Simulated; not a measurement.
**Charge transition levels of the H interstitial in BN, term by term**

Computed with DFT PBE, scalar-relativistic, plane waves, PAW. Settings: 420 eV cutoff, 3×3×2 k-mesh, shifted by half a step, Gaussian smearing of 0.01 eV, collinear spin in charge 0 alone.

Host crystal, relaxed:

```
B N
1.0
     2.51218    0.00000    0.00000
    -1.25609    2.17561    0.00000
     0.00000    0.00000    8.34316
B N
2 2
Direct
  0.33333 0.66667 0.25000
  0.66667 0.33333 0.75000
  0.33333 0.66667 0.75000
  0.66667 0.33333 0.25000
```

The H interstitial was set at (0.000, 0.000, 0.000) of the host cell, in a supercell of 16 sites (182 Å³), relaxed at fixed cell in each charge q. In charge +1 some atom moved by up to 0.5 Å, so the relaxed defect can differ in kind from the start: near the site, 6 B at 2.54 Å, 6 N at 2.54 Å became 6 N at 2.15 Å, 6 B at 2.21 Å (charge +1). The host's Kohn–Sham gap is 4.40 eV and its static dielectric constant 4.4 (mean). For each charge: the supercell's free energy over the neutral one with q electrons exchanged at the valence band top, F(q) − F(0) + qE_v; the image-charge term; and the term that aligns the potential far from the defect with the host's.

| q | F(q) − F(0) + qE_v (eV) | image charge (eV) | alignment (eV) |
| --- | --- | --- | --- |
| +1 | -0.254 | 0.421 | -0.048 |
| 0 | 0.000 | 0.000 | 0.000 |
| -1 | 2.513 | 0.421 | -0.297 |

**Question.** Add the terms and find the levels between neighbouring charges, ε(q/q′) = [A(q′) − A(q)]/(q − q′), with and without the two corrections.

**Answer.** A(q): 0.119 eV for +1, 0.000 eV for 0, 2.637 eV for -1.
| level | corrected (eV over E_v) | uncorrected (eV) |
| --- | --- | --- |
| (+1/0) | -0.12 | 0.25 |
| (0/-1) | 2.64 | 2.51 |

As a check, a point charge in a simple cubic cell of this volume has q²αe²/(2εL) = 0.826 q² eV (e² = 14.40 eV Å, α = 2.837, L = 5.67 Å); the shape of the real cell and the anisotropy of ε can change it somewhat. The term grows as q², so it pushes donor levels down and acceptor levels up.

**Question.** Which of these charges is lowest with the Fermi level at the valence band top, at mid-gap and at the conduction band bottom?

**Answer.** The line A(q) + qE_F that lies lowest gives the charge: 0 at E_F = 0.00 eV, 0 at E_F = 2.20 eV, -1 at E_F = 4.40 eV. (+1/0) falls outside this Kohn–Sham gap, so the change of charge isn't reached within it; the real gap is usually wider and may hold a localised level, while a level that comes from a carrier in the host's bands only marks the band edge and moves with it. Charges beyond those computed could lie lower near the band edges.

**Question.** The neutral defect forms at 2.41 eV with atoms taken from and returned to the elements. What are the formation energies at those three Fermi levels, and what share of sites would hold the defect at 1200 K with E_F at mid-gap, if the host still stood at that temperature?

**Answer.** E_f = E_f(0) + A(q) + qE_F = 2.41, 2.41, 0.65 eV. In the dilute limit the share is exp(−E_f/k_BT) = exp(−2.410/0.1034) = 7.5×10⁻¹¹, leaving out degeneracy and vibrational entropy. This is the H-rich limit; a poorer supply of H, or a competing compound of it, raises E_f. The small cell and the narrow Kohn–Sham gap leave errors of tenths of an eV or more, which change the share by orders of magnitude.

Cost: 7 of the runs behind this (inputs of 2 to 17 atoms) took 0.81 to 15 s of wall time each (median 4.1 s), on 1 to 8 threads of Intel Xeon Platinum 8175M (Skylake/Cascade Lake) or Intel Xeon Platinum 8375C (Ice Lake), where recorded. Among them: PBE single point (16 atoms), 0.81 s on 4 threads; PBE relaxation (3 runs, 17 atoms), 7.9 to 15 s each on 4 threads. Launch command of the longest: `dft run input.yaml --threads 4 --pin off --max-ram 8192MiB --backend cpu --events-out ev --progress --plain --runs-dir out`. This isn't a like-for-like benchmark. Some machines were shared, so the times are rough. The program was a development build.
